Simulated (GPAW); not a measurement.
# MgTl (Pm-3m) in GPAW: single point with PBE

Aim: the single point of MgTl with PBE.

Program: GPAW 26.7.0. These are calculated values, not measurements. Logs are shortened: lines on timing, memory, paths and dates and some standing lists are left out, and cuts for length are marked. The log counts tension as positive stress, the text compression.

**1. The structure**

It takes space group Pm-3m (No. 221, cubic). The conventional cell has a = 3.628 Å, b = 3.628 Å, c = 3.628 Å, α = 90.00°, β = 90.00°, γ = 90.00°. Tl (site symmetry m-3m) has 8 Mg at 3.14 Å as nearest neighbours. Mg (site symmetry m-3m) has 8 Tl at 3.14 Å as nearest neighbours.

**2. Single point, PBE**

run.py

```python
from ase.io import read
from gpaw import PW
from gpaw.dft import DFT

atoms = read('MgTl.xyz')

dft = DFT(atoms,
          mode=PW(800),
          xc='PBE',
          kpts={'size': (7, 7, 7), 'gamma': True},
          occupations={'name': 'fermi-dirac', 'width': 0.05},
          nbands=21,
          convergence={'density': 1e-05, 'energy': 1e-05},
          maxiter=150,
          txt='gpaw.txt')
print(f'Energy: {dft.calculate_energy():.6f} eV')
print('Forces (eV/A):')
print(dft.calculate_forces().round(4))
print('Stress (eV/A^3):', dft.calculate_stress().round(6))
dft.write_gpw_file('gs.gpw')
```

MgTl.xyz

```xyz
2
Lattice="3.6280000000 0.0000000000 0.0000000000 0.0000000000 3.6280000000 0.0000000000 0.0000000000 0.0000000000 3.6280000000" Properties=species:S:1:pos:R:3 pbc="T T T"
Tl     1.8140000000      1.8140000000      1.8140000000
Mg     0.0000000000      0.0000000000      0.0000000000
```

Potentials or basis: GPAW PAW data sets (gpaw-data 1.2.1), pw.

Launch:

```sh
$ OMP_NUM_THREADS=1 python run.py
```

gpaw.txt:

```text
Diagonalizing LCAO Hamiltonian
Converting LCAO to pw mode
   .--------.
  /|        |
 * |        |
 | |   Tl   |
 | .--------.
 |/        /
 Mg-------*

Atoms  # Å, Bohr magnetons
|   | symbol |        x |        y |        z |    initial magnetic moments |
|---|--------|----------|----------|----------|-----------------------------|
| 0 |     Tl | 1.814000 | 1.814000 | 1.814000 | ( 0.0000,  0.0000,  0.0000) |
| 1 |     Mg | 0.000000 | 0.000000 | 0.000000 | ( 0.0000,  0.0000,  0.0000) |

Unit cell  # Å
| periodic |        x |        y |        z |  lengths |    angles |
|----------|----------|----------|----------|----------|-----------|
|      yes | 3.628000 | 0.000000 | 0.000000 | 3.628000 | 90.000000 |
|      yes | 0.000000 | 3.628000 | 0.000000 | 3.628000 | 90.000000 |
|      yes | 0.000000 | 0.000000 | 3.628000 | 3.628000 | 90.000000 |

Number of symmetries: 48
Symmetry operations  # r_c * U_cc + t_c -> r_c
|    | kind |            matrix            |
|----|------|------------------------------|
|  0 |  E   |  1, 0, 0,  0, 1, 0,  0, 0, 1 |
|  1 |  σ   |  1, 0, 0,  0, 1, 0,  0, 0,-1 |
|  2 |  σ   |  1, 0, 0,  0, 0, 1,  0, 1, 0 |
|  3 |  C4  |  1, 0, 0,  0, 0, 1,  0,-1, 0 |
|  4 |  C4  |  1, 0, 0,  0, 0,-1,  0, 1, 0 |
|  5 |  σ   |  1, 0, 0,  0, 0,-1,  0,-1, 0 |
|  6 |  σ   |  1, 0, 0,  0,-1, 0,  0, 0, 1 |
|  7 |  C2  |  1, 0, 0,  0,-1, 0,  0, 0,-1 |
|  8 |  σ   |  0, 1, 0,  1, 0, 0,  0, 0, 1 |
|  9 |  C2  |  0, 1, 0,  1, 0, 0,  0, 0,-1 |
| 10 |  C3  |  0, 1, 0,  0, 0, 1,  1, 0, 0 |
| 11 |  S6  |  0, 1, 0,  0, 0, 1, -1, 0, 0 |
| 12 |  S6  |  0, 1, 0,  0, 0,-1,  1, 0, 0 |
| 13 |  C3  |  0, 1, 0,  0, 0,-1, -1, 0, 0 |
| 14 |  C4  |  0, 1, 0, -1, 0, 0,  0, 0, 1 |
| 15 |  S4  |  0, 1, 0, -1, 0, 0,  0, 0,-1 |
| 16 |  C3  |  0, 0, 1,  1, 0, 0,  0, 1, 0 |
| 17 |  S6  |  0, 0, 1,  1, 0, 0,  0,-1, 0 |
| 18 |  σ   |  0, 0, 1,  0, 1, 0,  1, 0, 0 |
| 19 |  C4  |  0, 0, 1,  0, 1, 0, -1, 0, 0 |
| 20 |  C2  |  0, 0, 1,  0,-1, 0,  1, 0, 0 |
| 21 |  S4  |  0, 0, 1,  0,-1, 0, -1, 0, 0 |
| 22 |  S6  |  0, 0, 1, -1, 0, 0,  0, 1, 0 |
| 23 |  C3  |  0, 0, 1, -1, 0, 0,  0,-1, 0 |
| 24 |  S6  |  0, 0,-1,  1, 0, 0,  0, 1, 0 |
| 25 |  C3  |  0, 0,-1,  1, 0, 0,  0,-1, 0 |
| 26 |  C4  |  0, 0,-1,  0, 1, 0,  1, 0, 0 |
| 27 |  σ   |  0, 0,-1,  0, 1, 0, -1, 0, 0 |
| 28 |  S4  |  0, 0,-1,  0,-1, 0,  1, 0, 0 |
| 29 |  C2  |  0, 0,-1,  0,-1, 0, -1, 0, 0 |
| 30 |  C3  |  0, 0,-1, -1, 0, 0,  0, 1, 0 |
| 31 |  S6  |  0, 0,-1, -1, 0, 0,  0,-1, 0 |
| 32 |  C4  |  0,-1, 0,  1, 0, 0,  0, 0, 1 |
| 33 |  S4  |  0,-1, 0,  1, 0, 0,  0, 0,-1 |
| 34 |  S6  |  0,-1, 0,  0, 0, 1,  1, 0, 0 |
| 35 |  C3  |  0,-1, 0,  0, 0, 1, -1, 0, 0 |
| 36 |  C3  |  0,-1, 0,  0, 0,-1,  1, 0, 0 |
| 37 |  S6  |  0,-1, 0,  0, 0,-1, -1, 0, 0 |
| 38 |  σ   |  0,-1, 0, -1, 0, 0,  0, 0, 1 |
| 39 |  C2  |  0,-1, 0, -1, 0, 0,  0, 0,-1 |
| 40 |  σ   | -1, 0, 0,  0, 1, 0,  0, 0, 1 |
| 41 |  C2  | -1, 0, 0,  0, 1, 0,  0, 0,-1 |
| 42 |  C2  | -1, 0, 0,  0, 0, 1,  0, 1, 0 |
| 43 |  S4  | -1, 0, 0,  0, 0, 1,  0,-1, 0 |
| 44 |  S4  | -1, 0, 0,  0, 0,-1,  0, 1, 0 |
| 45 |  C2  | -1, 0, 0,  0, 0,-1,  0,-1, 0 |
| 46 |  C2  | -1, 0, 0,  0,-1, 0,  0, 0, 1 |
| 47 |  i   | -1, 0, 0,  0,-1, 0,  0, 0,-1 |

BZ-sampling:
  Number of BZ points: 343
  Number of IBZ points: 20

  Monkhorst-Pack size: [7, 7, 7]
  Monkhorst-Pack shift: [0, 0, 0]

K-points  # in reciprocal-cell coordinates
|     |                                coordinates |     weight |
|-----|--------------------------------------------|------------|
|   0 | (  0.00000000,   0.00000000,   0.00000000) | 0.00291545 |
|   1 | (  0.14285714,   0.00000000,   0.00000000) | 0.01749271 |
|   2 | (  0.14285714,   0.14285714,   0.00000000) | 0.03498542 |
|   3 | (  0.14285714,   0.14285714,   0.14285714) | 0.02332362 |
|   4 | (  0.28571429,   0.00000000,   0.00000000) | 0.01749271 |
|   5 | (  0.28571429,   0.14285714,   0.00000000) | 0.06997085 |
|   6 | (  0.28571429,   0.14285714,   0.14285714) | 0.06997085 |
|   7 | (  0.28571429,   0.28571429,   0.00000000) | 0.03498542 |
|   8 | (  0.28571429,   0.28571429,   0.14285714) | 0.06997085 |
|   9 | (  0.28571429,   0.28571429,   0.28571429) | 0.02332362 |
| ... |                                            |            |
|  19 | (  0.42857143,   0.42857143,   0.42857143) | 0.02332362 |

Plane wave coefficients: 2517
Cutoff: 800.0 eV

Spin-components: 1 (collinear spins)
Bands:           21
Projectors:      11
Spin-degeneracy: 2
Datatype:        complex128

Parallelization:
  kpt:    1
  domain: 1
  band:   1

Density:
  Valence electrons: 23.0
  Components: 1
  Grid points: [24 24 24]
  Charge: 0.0  # |e|

Potential:
  Grid points: [24 24 24]

species:
  Tl:
    name:    Thallium
    Z:       81.0
    valence: 13
    core:    68
    charge:  0.0  # [|e|]
    compensation charges:
      type: gauss
      rc: 0.38  # [Å]
      lmax: 2
    cutoffs:
      filter: 2.11  # [Å]
      core: 2.55  # [Å]
    projectors
    | kind |    occ | energy [eV] | rcut [Å] |
    |------|--------|-------------|----------|
    |   6s |  2.000 |      -9.493 |    1.212 |
    |   6p |  1.000 |      -2.379 |    1.270 |
    |   5d | 10.000 |     -15.517 |    1.191 |
    |    s |        |      17.718 |    1.212 |
    |    p |        |      24.832 |    1.270 |
    |    d |        |      11.695 |    1.191 |

    Using partial waves for Tl as LCAO basis

  Mg:
    name:    Magnesium
    Z:       12.0
    valence: 10
    core:    2
    charge:  0.0  # [|e|]
    compensation charges:
      type: gauss
      rc: 0.33  # [Å]
      lmax: 2
    cutoffs:
      filter: 1.86  # [Å]
      core: 0.54  # [Å]
    projectors
    | kind |    occ | energy [eV] | rcut [Å] |
    |------|--------|-------------|----------|
    |   2s |  2.000 |     -79.840 |    1.090 |
    |   3s |  2.000 |      -4.705 |    1.090 |
    |   2p |  6.000 |     -46.613 |    1.085 |
    |   3p |  0.000 |      -1.330 |    1.085 |
    |    d |        |       0.000 |    1.037 |

    Using partial waves for Mg as LCAO basis

Reference energy: -555494.625160  # eV

eigensolver:
  PPCG
  Converge bands: occupied
  niter=2

density mixing:
  MSR1-Mixer
  Pratt-step length: 0.05
  Maximum mixing coefficient: 0.75
  Old densities: 10
  SVD Regularization: 0.005
  Good broyden scale: 1.0
  Trust region scale: 1.0
  Backstep threshold: 4.0
  History deletion threshold: 6.0
  Fourier metric: weight=20.0, sigma=0.015

occupation numbers:
  Fermi-Dirac:
    width: 0.0500  # eV

poisson solver:
  ecut: 6400.0  # eV

xc functional:
  name: PBE with 2 nearest neighbor stencil

convergence criteria:
- Maximum integral of absolute [dens]ity change: 1e-05 electrons / valence electron
- Maximum [total energy] change in last 3 cyles: 1e-05 eV / valence electron
- Maximum integral of absolute [eigenst]ate change: 4e-08 eV^2 / valence electron
maximum number of iterations: 150

SCF iterations
|iter     | |      energy | eigst |  dens |
|---------|-|-------------|-------|-------|
|iter:   1| |   -4.310755 | +0.06 |       |
|iter:   2| |   -4.297255 | -2.18 | -1.42 |
|iter:   3| |   -4.219291 | -2.17 | -1.45 |
|iter:   4| |   -4.220344 | -3.29 | -1.97 |
|iter:   5| |   -4.221050 | -3.88 | -2.41 |
|iter:   6| |   -4.221072 | -5.46 | -3.44 |
|iter:   7| |   -4.221074c| -6.94 | -4.23 |
|iter:   8| |   -4.221074c| -7.56c| -4.92 |
|iter:   9| |   -4.221074c| -7.74c| -5.47c|
SCF steps: 9
Energy contributions relative to reference atoms: (reference = -555494.625160)

Energy contributions:
  Kinetic:          -0.161155
  Coulomb:           2.079198
  Zero:              0.118057
  External:          0.000000
  Xc:               -6.255655
  Entropy:          -0.003036
  Spinorbit:         0.000000
  ----------------------------
  Free energy:      -4.222592
  Extrapolated:     -4.221074

Forces  # eV/Ang
|        x |        y |       z |
|----------|----------|---------|
|  0.00000 |  0.00000 | 0.00000 |  # Tl   0
| -0.00000 | -0.00000 | 0.00000 |  # Mg   1

Stress tensor  # eV/Ang^3
|         x |         y |         z |
|-----------|-----------|-----------|
| -0.006127 |  0.000000 |  0.000000 |
|  0.000000 | -0.006127 |  0.000000 |
|  0.000000 |  0.000000 | -0.006127 |

Writing to gs.gpw (mode='')

  __  _  _
 | _ |_)|_||  |
 |__||  | ||/\| - 26.7.0

Input parameters:
  mode=PW(ecut=800.0),
  convergence={'density': 1e-05, 'energy': 1e-05},
  kpts=MonkhorstPack(size=(7, 7, 7), gamma=True),
  maxiter=150,
  nbands=21,
  occupations=Occupations(name='fermi-dirac', width=0.05),
  xc=XC(name='PBE')
# Writing to gs.gpw (mode='')
```

Wall time 24 s (1 thread of Arm Neoverse N1, shared host); peak memory 0.17 GiB.

What came out:

```yaml
Free_energy: -4.2226 eV
Pressure: 1.0 GPa
Band_gap_on_the_k_mesh: none (metal or under the smearing width)
```
